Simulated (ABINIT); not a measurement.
The system is TaN.

```
Ta N
1.0
     0.00000    2.21132    2.21132
     2.21132    0.00000    2.21132
     2.21132    2.21132    0.00000
Ta N
1 1
Direct
  0.50000 0.50000 0.50000
  0.00000 0.00000 0.00000
```

The cell comes from a database or a generator and needn't be the stable form of this composition.

| Quantity | Value |
| --- | --- |
| Program | ABINIT 10.8.3 (patched build) |
| Task | single point |
| Functional | PBE |
| Potentials or basis | JTH PAW PBE v2.0 |
| Cutoff | 707 eV |
| k mesh | 10 × 10 × 10 |
| Occupations | fermi-dirac, width 0.05 eV |
| Spin | no spin polarisation |

On this cell: pressure -1.6 GPa; largest force zero by symmetry; band gap on the k mesh none (metal or under the smearing width).

The same run follows on a disturbed copy (atoms moved at random, drawn with an rms of 0.05 Å):

```xyz
2
Lattice="0.0000 2.2113 2.2113 2.2113 0.0000 2.2113 2.2113 2.2113 0.0000" Properties=species:S:1:pos:R:3 pbc="T T T"
Ta    2.2405    2.3053    2.2063
N     0.0022    0.0062   -0.0610
```

Problem. What changes?

Solution. The energy (extrapolated to zero smearing) moves by +21.0 meV/atom; pressure 0.3 GPa; largest force 0.837 eV/Å; band gap on the k mesh none (metal or under the smearing width).

Forces on the atoms (eV/Å):
```
Ta  -0.208 -0.682 -0.438
N    0.208  0.682  0.438
```

Stress tensor (GPa, compression positive):
```
-0.95 -0.18 -0.08
-0.18  1.73 -0.32
-0.08 -0.32  0.01
```

Of two timed runs behind this (PBE single point; inputs of 2 atoms), the shorter needed 31 s of wall time and the longer 4.9 min, on one thread of Arm Neoverse V2. Launch command: `abinit run.abi > log 2>&1`. The hosts were shared with other jobs, which can slow a run.
